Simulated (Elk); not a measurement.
## Deep levels in BiSe

```xyz
4
Lattice="2.9840 -2.9737 0.0000 2.9840 2.9737 0.0000 -2.9626 0.0000 12.5599" Properties=species:S:1:pos:R:3 pbc="T T T"
Bi    1.4737    0.0000    1.7105
Bi    1.5318    0.0000   10.8494
Se   -1.5040    0.0000   11.2703
Se    4.5095    0.0000    1.2896
```

Atoms are numbered in the order listed.

The cell is the one relaxed in the Materials Project (mp-1063764), not relaxed further here; entries there can be hypothetical.

Computed with Elk 11.2.3 with local patches, DFT, PBE, all-electron APW+lo, Dirac cores, scalar-relativistic bands.

Numerical set-up: a Γ-centred 7×7×3 k mesh, Fermi–Dirac smearing of 0.0272 eV, R·Kmax = 8 on the mean sphere radius, lmax = 10, no spin polarisation; no run of a second program bears this one out, and levels, gaps and moments can depend on Elk's basis and start.

Levels are Kohn–Sham eigenvalues in eV below the Fermi level. Cores are solved by the Dirac equation on point nuclei, without Breit or QED terms; the bands are scalar-relativistic. These are initial-state values: measured binding energies are usually larger (except deep s levels of the heaviest atoms), while splittings and shifts carry over better.

Bi1 (sphere radius 2.78 bohr, 81.00 e inside): 1s 90519.5, 2s 16246.1, 2p1/2 15606.3, 2p3/2 13286.0, 3s 3918.4, 3p1/2 3629.9, 3p3/2 3110.4, 3d3/2 2638.8, 3d5/2 2528.7, 4s 896.64, 4p1/2 771.27, 4p3/2 643.23, 4d3/2 439.68, 4d5/2 415.79, 4f5/2 151.66, 4f7/2 146.17, 5s 153.79, 5p1/2 110.37, 5p3/2 85.73
Se3 (sphere radius 2.38 bohr, 32.34 e inside): 1s 12496.4, 2s 1601.81, 2p1/2 1436.48, 2p3/2 1394.71, 3s 208.73, 3p1/2 152.20, 3p3/2 146.33

Q: What are the spin–orbit splittings of the core shells of Se3?

A: 2p 41.8 eV, 3p 5.9 eV.

Cost: the Elk run behind this (4 atoms in its input) took 9.1 min (wall time) on one thread of Intel Xeon Platinum 8259CL (Skylake/Cascade Lake). The command was `OMP_NUM_THREADS=1 elk`. The host was shared with other jobs, which can slow a run.
